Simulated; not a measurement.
# AlP: stiffness from strained cells, part 4 of 4

Aim: the elastic tensor from the stress of slightly strained cells, and the moduli that follow. Runs: cell and atoms relaxed (PAW); reference run (PAW); cell relaxed at 10 GPa (PAW); at 10 GPa (PAW).

DFT PBEsol. Earlier steps stand in the parts before.

## (5) At 10 GPa, PAW

The COD entry's cell or inner coordinates are ideal or old and differ from later refinements, so a difference from it is no clean test against experiment.

Contents of input.yaml:

```yaml
crystal:
  lattice:
    - [0.0, 2.65035318382, 2.65035318382]
    - [2.65035318382, 0.0, 2.65035318382]
    - [2.65035318382, 2.65035318382, 0.0]
  atoms:
    - { symbol: Al, position: [0.0, 0.0, 0.0] }
    - { symbol: P, position: [0.75, 0.75, 0.75] }
kpoints:
  mp_grid: { grid: [8, 8, 8] }
scf:
  occupations: { method: fixed }
hamiltonian:
  xc: pbesol
  pseudopotentials: { kind: paw }
elastic:
  mode: relaxed_ion
  stencil: two_point
  amplitude: 0.008
```

Launch:

```bash
$ dft run input.yaml --threads 1 --pin off --max-ram 2560MiB --backend cpu --events-out ev --progress --plain --runs-dir out
```

Log:

```text
Engine: dft
Pseudopotentials: kind: paw
Pseudopotential: Al, paw, valence charge 3, recommended cutoff 420 eV (normal), Al.paw
Pseudopotential: P, paw, valence charge 5, recommended cutoff 420 eV (normal), P.paw
Functional definition: PBEsol
  exchange = pbesol_x
  correlation = pbesol_c
Crystal: 2 atoms, lattice volume = 37.234 Å³
Basis set: ecut = 420 eV, 725 PW (Γ), exchange–correlation on 54×54×54 points (8 copies of the dense FFT grid, shifted against one another)
Bands: 8, of which v1, the nominal top of the filled ones, is band 4 counted from 1 (3 counted from 0)
Symmetry: 24 space group operations
Space group: F-43m (ITA 216), of the structure as read, at distance tolerance 3.3e-5 Å
k-points: 29 of 512 (time reversal used)
Non-local potential: Al, projectors of the file, l = 0: 2, l = 1: 2, l = 2: 1
Non-local potential: P, projectors of the file, l = 0: 2, l = 1: 2, l = 2: 2
PAW form: soft (Blöchl's): semilocal exchange-correlation on the pseudo side does not see the compensation charge
PAW frozen core: Al, regenerated for the run's functional, and the local potential with it (the file was generated under x = pbe(κ = 0.804, μ = 0.2195149727645171), c = pbe(β = 0.06672455060314922))
PAW frozen core: P, regenerated for the run's functional, and the local potential with it (the file was generated under x = pbe(κ = 0.804, μ = 0.2195149727645171), c = pbe(β = 0.06672455060314922))
PAW one-centre angular grid: Al, 110 points (default); XC on 64 Gauss nodes
PAW one-centre angular grid: P, 110 points (default); XC on 64 Gauss nodes
Initial density: superposition of atomic densities (neutral atoms: chi_scale 0, normalization atom), corrected by the library's trained network
Initial wavefunctions: pseudopotential atomic-orbital guess
Functional: x = pbesol(κ = 0.804, μ = 0.12345679012345678), c = pbesol(β = 0.046)
SCF iter   1: F=—  HF=-1265.630177 eV  |F-HF|=—  |Δ(HF+E_count)|=         —  Δρ=3.33e-3  dr2=6.81e-3  ethr=1.77e-3  ⟨swp⟩=5.2  Hψ=1699  notcnv=0  defer=51
preconditioner: auto → none  [insulator: Δε(μ)=1.201 eV  Ē_g=10.329 eV  n_scr=8 (ndim 8)  ℏωp=17.2 eV  f_vac=0.000  ε∞_Penn≈3.8]
SCF iter   2: F=—  HF=-1265.628251 eV  |F-HF|=—  |Δ(HF+E_count)|=   1.93e-3  Δρ=9.83e-4  dr2=3.35e-4  ethr=8.51e-5  ⟨swp⟩=2.9  Hψ=620  notcnv=0  defer=52
SCF iter   3: F=—  HF=-1265.628276 eV  |F-HF|=—  |Δ(HF+E_count)|=   2.52e-5  Δρ=3.56e-4  dr2=3.65e-5  ethr=4.18e-6  ⟨swp⟩=2.1  Hψ=302  notcnv=0  defer=54
SCF iter   4: F=—  HF=-1265.628291 eV  |F-HF|=—  |Δ(HF+E_count)|=   1.52e-5  Δρ=4.18e-5  dr2=3.37e-7  ethr=4.56e-7  ⟨swp⟩=2.2  Hψ=321  notcnv=0  defer=50
SCF iter   5: F=—  HF=-1265.628292 eV  |F-HF|=—  |Δ(HF+E_count)|=   2.39e-7  Δρ=2.88e-6  dr2=1.90e-9  ethr=4.22e-9  ⟨swp⟩=2.3  Hψ=338  notcnv=0  defer=44
SCF iter   6: F=—  HF=-1265.628292 eV  |F-HF|=—  |Δ(HF+E_count)|=   1.57e-9  Δρ=2.56e-7  dr2=3.42e-11  ethr=2.37e-11  ⟨swp⟩=2.4  Hψ=351  notcnv=0  defer=44
SCF iter   7: F=-1265.628292 eV  HF=-1265.628292 eV  |F-HF|=0.00e0  |Δ(HF+E_count)|=  6.82e-12  Δρ=1.86e-8  dr2=6.93e-14  ethr=1.00e-12  ⟨swp⟩=8.6  Hψ=1969  notcnv=0
SCF 1 converged in 7 iterations: F = -1265.628292 eV  dr2 = 6.93e-14
Crystal: 2 atoms, lattice volume = 36.936 Å³
Symmetry: 8 space group operations
k-points: 59 of 512 (time reversal used)
Initial density: handed on by an earlier stage of this run
Initial wavefunctions: those handed on with the density
iter 1 solved again at ethr=2.31e-6 eV; its pass at ethr=3.10e-3 eV (dr2=1.85e-4 eV) is discarded
SCF iter   1: F=—  HF=-1265.608593 eV  |F-HF|=—  |Δ(HF+E_count)|=         —  Δρ=6.43e-4  dr2=2.03e-4  ethr=2.31e-6  ⟨swp⟩=3.3  Hψ=3820  notcnv=0  defer=114
preconditioner: auto → none  [insulator: Δε(μ)=1.187 eV  Ē_g=10.392 eV  n_scr=8 (ndim 8)  ℏωp=17.3 eV  f_vac=0.000  ε∞_Penn≈3.8]
SCF iter   2: F=—  HF=-1265.608536 eV  |F-HF|=—  |Δ(HF+E_count)|=   5.68e-5  Δρ=2.57e-4  dr2=2.19e-5  ethr=2.31e-6  ⟨swp⟩=2.1  Hψ=709  notcnv=0  defer=100
SCF iter   3: F=—  HF=-1265.608537 eV  |F-HF|=—  |Δ(HF+E_count)|=   1.41e-6  Δρ=6.64e-5  dr2=1.46e-6  ethr=2.73e-7  ⟨swp⟩=2.0  Hψ=613  notcnv=0  defer=92
SCF iter   4: F=—  HF=-1265.608537 eV  |F-HF|=—  |Δ(HF+E_count)|=   6.92e-8  Δρ=1.35e-5  dr2=4.00e-8  ethr=1.83e-8  ⟨swp⟩=2.2  Hψ=709  notcnv=0  defer=92
SCF iter   5: F=—  HF=-1265.608537 eV  |F-HF|=—  |Δ(HF+E_count)|=   8.50e-9  Δρ=6.51e-7  dr2=1.40e-10  ethr=5.00e-10  ⟨swp⟩=2.3  Hψ=681  notcnv=0  defer=92
SCF iter   6: F=—  HF=-1265.608537 eV  |F-HF|=—  |Δ(HF+E_count)|=  5.82e-11  Δρ=1.25e-7  dr2=5.78e-12  ethr=1.75e-12  ⟨swp⟩=2.4  Hψ=741  notcnv=0  defer=92
SCF iter   7: F=-1265.608537 eV  HF=-1265.608537 eV  |F-HF|=4.55e-13  |Δ(HF+E_count)|=  1.82e-12  Δρ=7.41e-9  dr2=1.75e-14  ethr=1.00e-12  ⟨swp⟩=3.9  Hψ=2011  notcnv=0
SCF 2 converged in 7 iterations: F = -1265.608537 eV  dr2 = 1.75e-14
Crystal: 2 atoms, lattice volume = 37.532 Å³
iter 1 solved again at ethr=5.34e-10 eV; its pass at ethr=3.10e-3 eV (dr2=4.27e-8 eV) is discarded
SCF iter   1: F=—  HF=-1265.645630 eV  |F-HF|=—  |Δ(HF+E_count)|=         —  Δρ=1.29e-5  dr2=4.72e-8  ethr=5.34e-10  ⟨swp⟩=3.2  Hψ=3668  notcnv=0  defer=86
preconditioner: auto → none  [insulator: Δε(μ)=1.243 eV  Ē_g=10.311 eV  n_scr=8 (ndim 8)  ℏωp=17.1 eV  f_vac=0.000  ε∞_Penn≈3.8]
SCF iter   2: F=—  HF=-1265.645633 eV  |F-HF|=—  |Δ(HF+E_count)|=   2.68e-6  Δρ=6.49e-6  dr2=9.74e-9  ethr=5.34e-10  ⟨swp⟩=2.6  Hψ=706  notcnv=0  defer=86
SCF iter   3: F=—  HF=-1265.645633 eV  |F-HF|=—  |Δ(HF+E_count)|=   1.04e-8  Δρ=8.55e-7  dr2=2.46e-10  ethr=1.22e-10  ⟨swp⟩=1.2  Hψ=501  notcnv=0  defer=86
SCF iter   4: F=—  HF=-1265.645633 eV  |F-HF|=—  |Δ(HF+E_count)|=  1.15e-10  Δρ=1.45e-7  dr2=7.18e-12  ethr=3.08e-12  ⟨swp⟩=2.6  Hψ=722  notcnv=0  defer=86
SCF iter   5: F=—  HF=-1265.645633 eV  |F-HF|=—  |Δ(HF+E_count)|=  4.55e-13  Δρ=5.68e-8  dr2=1.78e-12  ethr=8.97e-14 (applied; sched 1.00e-12)  ⟨swp⟩=2.2  Hψ=686  notcnv=0  defer=86
SCF iter   6: F=-1265.645633 eV  HF=-1265.645633 eV  |F-HF|=2.27e-13  |Δ(HF+E_count)|=    0.00e0  Δρ=8.45e-9  dr2=1.64e-14  ethr=1.00e-12  ⟨swp⟩=3.8  Hψ=1906  notcnv=0
SCF 3 converged in 6 iterations: F = -1265.645633 eV  dr2 = 1.64e-14
Symmetry: 4 space group operations
k-points: 95 of 512 (time reversal used)
Initial wavefunctions: pseudopotential atomic-orbital guess (no wavefunctions were taken with the density)
iter 1 solved again at ethr=3.20e-5 eV; its pass at ethr=3.10e-3 eV (dr2=2.56e-3 eV) is discarded
SCF iter   1: F=—  HF=-1265.628548 eV  |F-HF|=—  |Δ(HF+E_count)|=         —  Δρ=2.09e-3  dr2=2.57e-3  ethr=3.20e-5  ⟨swp⟩=2.3  Hψ=7353  notcnv=0  defer=189
preconditioner: auto → none  [insulator: Δε(μ)=1.244 eV  Ē_g=10.350 eV  n_scr=8 (ndim 8)  ℏωp=17.2 eV  f_vac=0.000  ε∞_Penn≈3.8]
SCF iter   2: F=—  HF=-1265.627470 eV  |F-HF|=—  |Δ(HF+E_count)|=   1.08e-3  Δρ=5.93e-4  dr2=1.86e-4  ethr=3.20e-5  ⟨swp⟩=3.0  Hψ=1298  notcnv=0  defer=190
SCF iter   3: F=—  HF=-1265.627390 eV  |F-HF|=—  |Δ(HF+E_count)|=   7.96e-5  Δρ=8.51e-5  dr2=2.23e-6  ethr=2.33e-6  ⟨swp⟩=2.4  Hψ=1165  notcnv=0  defer=183
SCF iter   4: F=—  HF=-1265.627393 eV  |F-HF|=—  |Δ(HF+E_count)|=   3.31e-6  Δρ=2.57e-5  dr2=1.30e-7  ethr=2.79e-8  ⟨swp⟩=2.2  Hψ=1020  notcnv=0  defer=162
SCF iter   5: F=—  HF=-1265.627394 eV  |F-HF|=—  |Δ(HF+E_count)|=   2.88e-7  Δρ=3.99e-6  dr2=4.58e-9  ethr=1.62e-9  ⟨swp⟩=2.4  Hψ=1051  notcnv=0  defer=138
SCF iter   6: F=—  HF=-1265.627394 eV  |F-HF|=—  |Δ(HF+E_count)|=  8.50e-10  Δρ=1.31e-6  dr2=9.69e-10  ethr=5.72e-11  ⟨swp⟩=2.3  Hψ=1185  notcnv=0  defer=138
SCF iter   7: F=—  HF=-1265.627394 eV  |F-HF|=—  |Δ(HF+E_count)|=  3.65e-10  Δρ=4.36e-7  dr2=1.04e-10  ethr=1.21e-11  ⟨swp⟩=2.1  Hψ=1017  notcnv=0  defer=138
SCF iter   8: F=—  HF=-1265.627394 eV  |F-HF|=—  |Δ(HF+E_count)|=  4.21e-11  Δρ=6.90e-8  dr2=2.54e-12  ethr=1.30e-12  ⟨swp⟩=2.2  Hψ=1135  notcnv=0  defer=138
SCF iter   9: F=-1265.627394 eV  HF=-1265.627394 eV  |F-HF|=4.55e-13  |Δ(HF+E_count)|=  6.82e-13  Δρ=8.35e-9  dr2=3.09e-14  ethr=1.00e-12  ⟨swp⟩=4.0  Hψ=3276  notcnv=0
SCF 4 converged in 9 iterations: F = -1265.627394 eV  dr2 = 3.09e-14
relax step   1: F+E_penalty+E_count = -1265.62739365 eV  Δ(F+E_penalty+E_count) = +0.000e0 eV  max|allowed force component| = 1.020e-1 eV/Å  Δτ_max = 0.0000 Å  (9 SCF iters, accepted)
iter 1 solved again at ethr=2.31e-7 eV; its pass at ethr=3.10e-3 eV (dr2=1.85e-5 eV) is discarded
SCF iter   1: F=—  HF=-1265.627741 eV  |F-HF|=—  |Δ(HF+E_count)|=         —  Δρ=2.26e-4  dr2=2.06e-5  ethr=2.31e-7  ⟨swp⟩=3.0  Hψ=5859  notcnv=0  defer=190
preconditioner: auto → none  [insulator: Δε(μ)=1.215 eV  Ē_g=10.350 eV  n_scr=8 (ndim 8)  ℏωp=17.2 eV  f_vac=0.000  ε∞_Penn≈3.8]
SCF iter   2: F=—  HF=-1265.627739 eV  |F-HF|=—  |Δ(HF+E_count)|=   1.93e-6  Δρ=8.55e-5  dr2=1.69e-6  ethr=2.31e-7  ⟨swp⟩=2.3  Hψ=1074  notcnv=0  defer=153
SCF iter   3: F=—  HF=-1265.627739 eV  |F-HF|=—  |Δ(HF+E_count)|=   1.34e-7  Δρ=2.39e-5  dr2=1.27e-7  ethr=2.11e-8  ⟨swp⟩=1.1  Hψ=766  notcnv=0  defer=158
SCF iter   4: F=—  HF=-1265.627739 eV  |F-HF|=—  |Δ(HF+E_count)|=   4.81e-8  Δρ=8.99e-7  dr2=1.83e-10  ethr=1.59e-9  ⟨swp⟩=1.9  Hψ=932  notcnv=0  defer=159
SCF iter   5: F=—  HF=-1265.627739 eV  |F-HF|=—  |Δ(HF+E_count)|=  3.75e-10  Δρ=3.57e-7  dr2=2.63e-11  ethr=2.28e-12  ⟨swp⟩=3.0  Hψ=1313  notcnv=0  defer=159
SCF iter   6: F=—  HF=-1265.627739 eV  |F-HF|=—  |Δ(HF+E_count)|=  1.36e-12  Δρ=7.49e-8  dr2=3.13e-12  ethr=3.29e-13 (applied; sched 1.00e-12)  ⟨swp⟩=2.5  Hψ=1139  notcnv=0  defer=159
SCF iter   7: F=—  HF=-1265.627739 eV  |F-HF|=—  |Δ(HF+E_count)|=  1.36e-12  Δρ=3.80e-8  dr2=4.05e-13  ethr=3.91e-14 (applied; sched 1.00e-12)  ⟨swp⟩=2.6  Hψ=1118  notcnv=0  defer=159
SCF iter   8: F=-1265.627739 eV  HF=-1265.627739 eV  |F-HF|=0.00e0  |Δ(HF+E_count)|=  2.27e-13  Δρ=9.89e-9  dr2=2.74e-14  ethr=1.00e-12  ⟨swp⟩=5.0  Hψ=2524  notcnv=0
SCF 5 converged in 8 iterations: F = -1265.627739 eV  dr2 = 2.74e-14
relax step   2: F+E_penalty+E_count = -1265.62773895 eV  Δ(F+E_penalty+E_count) = -3.453e-4 eV  max|allowed force component| = 4.173e-2 eV/Å  Δτ_max = 0.0024 Å  (8 SCF iters, accepted)
SCF iter   1: F=—  HF=-1265.627807 eV  |F-HF|=—  |Δ(HF+E_count)|=         —  Δρ=1.56e-4  dr2=9.77e-6  ethr=1.24e-6  ⟨swp⟩=5.0  Hψ=4544  notcnv=0  defer=190
preconditioner: auto → none  [insulator: Δε(μ)=1.206 eV  Ē_g=10.350 eV  n_scr=8 (ndim 8)  ℏωp=17.2 eV  f_vac=0.000  ε∞_Penn≈3.8]
SCF iter   2: F=—  HF=-1265.627809 eV  |F-HF|=—  |Δ(HF+E_count)|=   2.00e-6  Δρ=5.98e-5  dr2=8.36e-7  ethr=1.22e-7  ⟨swp⟩=1.1  Hψ=1536  notcnv=0  defer=188
SCF iter   3: F=—  HF=-1265.627808 eV  |F-HF|=—  |Δ(HF+E_count)|=   6.81e-7  Δρ=1.60e-5  dr2=5.64e-8  ethr=1.04e-8  ⟨swp⟩=1.7  Hψ=856  notcnv=0  defer=154
SCF iter   4: F=—  HF=-1265.627808 eV  |F-HF|=—  |Δ(HF+E_count)|=   3.48e-9  Δρ=7.87e-7  dr2=1.43e-10  ethr=7.05e-10  ⟨swp⟩=1.8  Hψ=916  notcnv=0  defer=154
SCF iter   5: F=—  HF=-1265.627808 eV  |F-HF|=—  |Δ(HF+E_count)|=  1.16e-10  Δρ=1.83e-7  dr2=9.58e-12  ethr=1.79e-12  ⟨swp⟩=2.6  Hψ=1255  notcnv=0  defer=154
SCF iter   6: F=—  HF=-1265.627808 eV  |F-HF|=—  |Δ(HF+E_count)|=  4.55e-13  Δρ=5.43e-8  dr2=1.16e-12  ethr=1.20e-13 (applied; sched 1.00e-12)  ⟨swp⟩=2.2  Hψ=1128  notcnv=0  defer=154
SCF iter   7: F=-1265.627808 eV  HF=-1265.627808 eV  |F-HF|=2.27e-13  |Δ(HF+E_count)|=  4.55e-13  Δρ=9.28e-9  dr2=3.24e-14  ethr=1.00e-12  ⟨swp⟩=3.3  Hψ=3009  notcnv=0
SCF 6 converged in 7 iterations: F = -1265.627808 eV  dr2 = 3.24e-14
relax step   3: F+E_penalty+E_count = -1265.62780843 eV  Δ(F+E_penalty+E_count) = -6.948e-5 eV  max|allowed force component| = 6.886e-6 eV/Å  Δτ_max = 0.0017 Å  (7 SCF iters, accepted)
[... 22 lines left out ...]
relax step   1: F+E_penalty+E_count = -1265.62739365 eV  Δ(F+E_penalty+E_count) = +0.000e0 eV  max|allowed force component| = 1.020e-1 eV/Å  Δτ_max = 0.0000 Å  (9 SCF iters, accepted)
iter 1 solved again at ethr=6.62e-7 eV; its pass at ethr=3.10e-3 eV (dr2=5.29e-5 eV) is discarded
SCF iter   1: F=—  HF=-1265.627821 eV  |F-HF|=—  |Δ(HF+E_count)|=         —  Δρ=3.83e-4  dr2=5.92e-5  ethr=6.62e-7  ⟨swp⟩=3.5  Hψ=5975  notcnv=0  defer=190
preconditioner: auto → none  [insulator: Δε(μ)=1.204 eV  Ē_g=10.350 eV  n_scr=8 (ndim 8)  ℏωp=17.2 eV  f_vac=0.000  ε∞_Penn≈3.8]
SCF iter   2: F=—  HF=-1265.627808 eV  |F-HF|=—  |Δ(HF+E_count)|=   1.22e-5  Δρ=1.45e-4  dr2=4.84e-6  ethr=6.62e-7  ⟨swp⟩=2.4  Hψ=1076  notcnv=0  defer=167
SCF iter   3: F=—  HF=-1265.627808 eV  |F-HF|=—  |Δ(HF+E_count)|=  9.75e-10  Δρ=4.04e-5  dr2=3.64e-7  ethr=6.04e-8  ⟨swp⟩=1.1  Hψ=767  notcnv=0  defer=164
SCF iter   4: F=—  HF=-1265.627808 eV  |F-HF|=—  |Δ(HF+E_count)|=   5.96e-8  Δρ=1.52e-6  dr2=5.15e-10  ethr=4.56e-9  ⟨swp⟩=1.9  Hψ=924  notcnv=0  defer=162
SCF iter   5: F=—  HF=-1265.627808 eV  |F-HF|=—  |Δ(HF+E_count)|=   1.01e-9  Δρ=5.73e-7  dr2=5.88e-11  ethr=6.44e-12  ⟨swp⟩=3.0  Hψ=1314  notcnv=0  defer=162
SCF iter   6: F=—  HF=-1265.627808 eV  |F-HF|=—  |Δ(HF+E_count)|=  3.87e-12  Δρ=2.64e-7  dr2=1.88e-11  ethr=7.35e-13 (applied; sched 1.00e-12)  ⟨swp⟩=2.5  Hψ=1154  notcnv=0  defer=162
SCF iter   7: F=—  HF=-1265.627808 eV  |F-HF|=—  |Δ(HF+E_count)|=  5.46e-12  Δρ=5.69e-8  dr2=8.15e-13  ethr=2.34e-13 (applied; sched 1.00e-12)  ⟨swp⟩=1.8  Hψ=957  notcnv=0  defer=162
SCF iter   8: F=-1265.627808 eV  HF=-1265.627808 eV  |F-HF|=0.00e0  |Δ(HF+E_count)|=    0.00e0  Δρ=6.10e-9  dr2=9.48e-15  ethr=1.00e-12  ⟨swp⟩=5.1  Hψ=2541  notcnv=0
SCF 9 converged in 8 iterations: F = -1265.627808 eV  dr2 = 9.48e-15
relax step   2: F+E_penalty+E_count = -1265.62780843 eV  Δ(F+E_penalty+E_count) = -4.148e-4 eV  max|allowed force component| = 9.917e-6 eV/Å  Δτ_max = 0.0041 Å  (8 SCF iters, accepted)
iter 1 solved again at ethr=3.67e-12 eV; its pass at ethr=3.10e-3 eV (dr2=2.93e-10 eV) is discarded
SCF iter   1: F=—  HF=-1265.627805 eV  |F-HF|=—  |Δ(HF+E_count)|=         —  Δρ=1.08e-6  dr2=3.72e-10  ethr=3.67e-12  ⟨swp⟩=2.3  Hψ=5686  notcnv=0  defer=140
SCF iter   2: F=—  HF=-1265.627808 eV  |F-HF|=—  |Δ(HF+E_count)|=   3.91e-6  Δρ=7.31e-7  dr2=2.28e-10  ethr=3.67e-12  ⟨swp⟩=3.5  Hψ=1484  notcnv=0  defer=140
SCF iter   3: F=—  HF=-1265.627808 eV  |F-HF|=—  |Δ(HF+E_count)|=  5.62e-11  Δρ=4.23e-7  dr2=6.58e-11  ethr=2.85e-12  ⟨swp⟩=1.0  Hψ=761  notcnv=0  defer=140
SCF iter   4: F=—  HF=-1265.627808 eV  |F-HF|=—  |Δ(HF+E_count)|=  1.27e-11  Δρ=2.64e-7  dr2=2.31e-11  ethr=8.23e-13 (applied; sched 1.00e-12)  ⟨swp⟩=1.1  Hψ=772  notcnv=0  defer=140
SCF iter   5: F=—  HF=-1265.627808 eV  |F-HF|=—  |Δ(HF+E_count)|=  2.96e-12  Δρ=1.80e-7  dr2=1.03e-11  ethr=2.88e-13 (applied; sched 1.00e-12)  ⟨swp⟩=1.1  Hψ=776  notcnv=0  defer=140
SCF iter   6: F=—  HF=-1265.627808 eV  |F-HF|=—  |Δ(HF+E_count)|=  1.14e-12  Δρ=1.41e-7  dr2=6.25e-12  ethr=1.29e-13 (applied; sched 1.00e-12)  ⟨swp⟩=1.1  Hψ=774  notcnv=0  defer=140
SCF iter   7: F=—  HF=-1265.627808 eV  |F-HF|=—  |Δ(HF+E_count)|=  9.09e-13  Δρ=8.34e-8  dr2=2.22e-12  ethr=7.81e-14 (applied; sched 1.00e-12)  ⟨swp⟩=1.4  Hψ=824  notcnv=0  defer=140
SCF iter   8: F=—  HF=-1265.627808 eV  |F-HF|=—  |Δ(HF+E_count)|=    0.00e0  Δρ=3.83e-8  dr2=4.60e-13  ethr=2.77e-14 (applied; sched 1.00e-12)  ⟨swp⟩=1.7  Hψ=905  notcnv=0  defer=140
SCF iter   9: F=-1265.627808 eV  HF=-1265.627808 eV  |F-HF|=0.00e0  |Δ(HF+E_count)|=  4.55e-13  Δρ=1.34e-8  dr2=5.58e-14  ethr=1.00e-12  ⟨swp⟩=3.6  Hψ=2884  notcnv=0
SCF 10 converged in 9 iterations: F = -1265.627808 eV  dr2 = 5.58e-14
SCF converged after 7 iterations
Free energy (F): -1265.628292 eV
Harris-Foulkes:  -1265.628292 eV  (|F-HF|=0.00e0)
Internal energy: -1265.628292 eV  (E = F + TS)
E sigma→0 (E₀):  -1265.628292 eV
Fermi energy:    5.884671 eV
--- Per-component energies (eV) ---
  E_band       = 9.591524
  E_kinetic    = 96.703272
  E_local      = -75.557056  (includes V_loc(G=0)·N_el)
  E_nonlocal   = 45.863888
  E_hartree    = 22.986366
  E_xc         = -101.823408
  E_vxc        = -91.632074  (∫ρ·V_xc dr)
  E_paw        = -1009.453786  (= ΣΔE_a)
  E_vpaw       = -11.759239  (= ΣTr[D̂ρ^β])
  E_aug_tail   = 0.000000  (compensation charges beyond the density's cutoff)
  E_ewald      = -244.412804
  E_core_change = 0.065235  (= ΣΔE_core)
  E_smearing   = -0.000000  (= −TS)
  E_closure    = -0.000000  (closes the sum)
  Σ components = -1265.628292   (vs F -1265.628292, Δ=0.00e0)
--- Forces (eV/Å), atoms counted from 1 ---
  atom   1  Al    -0.00000000     0.00000000     0.00000000
  atom   2  P      0.00000000    -0.00000000    -0.00000000
  max |Σ_I F_I| component: 3.70e-17 eV/Å
--- Stress (GPa, compression-positive) ---
        9.974867       0.000000      -0.000000
       -0.000000       9.974867       0.000000
       -0.000000       0.000000       9.974867
  P = ⅓ Tr σ = 9.9749 GPa (99.749 kbar)
--- Band table (eV; the first three rows and the last of 29) ---
  k-point 0: bands = ["-6.1732", "5.8847", "5.8847", "5.8847", "9.8414", "10.5067", "10.5067", "10.5067"]
  k-point 1: bands = ["-5.9818", "4.6085", "5.7226", "5.7226", "9.9735", "10.8153", "10.8153", "11.3402"]
  k-point 2: bands = ["-5.4384", "2.5089", "5.4056", "5.4056", "9.4727", "11.0927", "11.0927", "13.3076"]
  k-point 28: bands = ["-3.4166", "0.7127", "2.3156", "2.7184", "10.1085", "11.9649", "12.2068", "12.4657"]
--- Elastic constants: 2 strain directions × 2 members + reference (group order 24) ---
  dense FFT box of the reference and of every strained cell: 27×27×27
  strains applied: 11, 23; error gains: componentwise 1.00 (the most a stress slope's error grows in a printed constant), spectral 1.73 (1 for all six strains in a standard setting)
  C = ∂σ_k/∂η_j (tension-positive GPa; Voigt order 11 22 33 23 13 12):
       161.809    107.461    107.461      0.000      0.000     -0.000
       107.461    161.809    107.461      0.000     -0.000     -0.000
       107.461    107.461    161.809      0.000      0.000     -0.000
        -0.000      0.000      0.000     59.174      0.000     -0.000
        -0.000     -0.000      0.000     -0.000     59.174      0.000
         0.000     -0.000      0.000     -0.000      0.000     59.174
  reference stress σ⁰ (GPa):     -9.975     -9.975     -9.975     -0.000      0.000      0.000
  C* (energy form; C + prestress term) asymmetry max|C*_kj − C*_jk| = 1.421e-14 GPa — a small one proves nothing (zero by symmetry where the batch's group is 432, −43m or m−3m); a large one is finite-difference/SCF noise where every solve meets its electron count
  moduli (Voigt/Reuss/Hill, GPa): K = 125.58/125.58/125.58   G = 46.37/40.23/43.30   E = 116.51   ν = 0.345
  mechanically stable: yes (min eigenvalue of sym C = 54.35 GPa)
  strain η (Voigt 11):  stress-route row diagonal C_11 = 161.81 GPa, energy-path curvature d²(F+E_count+ΔE)/dδ²/Ω₀ = 161.79 GPa
         δ    σ_11 (GPa)             F (eV)   n_scf  n_hpsi   n_pw
    -8.000e-3     -11.2743       -1265.6085372       7    9726    740   relax 0 steps, max|allowed force component| 2.95e-17 eV/Å
     8.000e-3      -8.6854       -1265.6456329       6    8633    746   relax 0 steps, max|allowed force component| 2.78e-17 eV/Å
  strain η (Voigt 23):  stress-route row diagonal C_44 = 59.17 GPa, energy-path curvature d²(F+E_count+ΔE)/dδ²/Ω₀ = 64.13 GPa
         δ    σ_23 (GPa)             F (eV)   n_scf  n_hpsi   n_pw
    -8.000e-3      -0.4734       -1265.6278084       9   15525    743   relax 3 steps, max|allowed force component| 6.89e-6 eV/Å
     8.000e-3       0.4734       -1265.6278084       9   15568    743   relax 2 steps, max|allowed force component| 9.92e-6 eV/Å
```

It took 27 s on 1 thread of Arm Neoverse V1, shared host; peak memory 0.33 GiB.

C in GPa (Voigt order xx, yy, zz, yz, xz, xy):

```
161.8 107.5 107.5   0.0   0.0   0.0
107.5 161.8 107.5   0.0   0.0   0.0
107.5 107.5 161.8   0.0   0.0   0.0
  0.0   0.0   0.0  59.2   0.0   0.0
  0.0   0.0   0.0   0.0  59.2   0.0
  0.0   0.0   0.0   0.0   0.0  59.2
```

## (6) Side by side

| run | C11 | C12 | C44 | K | G | E | Poisson ratio |
| --- | --- | --- | --- | --- | --- | --- | --- |
| ions relaxed, PAW | 128.1 | 66.4 | 59.5 | 87.0 | 45.7 | 116.7 | 0.276 |
| at 10 GPa, PAW | 161.8 | 107.5 | 59.2 | 125.6 | 43.3 | 116.5 | 0.345 |

Constants and moduli in GPa; K, G and E are Hill averages.

## (7) What came out

The summary covers parts 1 to 4.

```
                           quantity            value
                          C11 (PAW)          128 GPa
                          C12 (PAW)           66 GPa
                          C44 (PAW)           60 GPa
    bulk, shear and Young's modulus  87, 46, 117 GPa
Debye temperature from sound speeds            530 K
         universal anisotropy index             0.54
```

What this shows: All eigenvalues are positive, so the crystal is mechanically stable; by PAW K = 87 and G = 46 GPa, K/G = 1.90, on the ductile side of Pugh's rough line at 1.75, which was drawn for metals. Young's modulus runs from 83 to 145 GPa with direction. At 10 GPa K rises to 126 GPa. Cautions: frozen-core PAW files fitted under PBE, their cores solved anew for the functional of the run; constants at zero field, no piezoelectric stiffening.
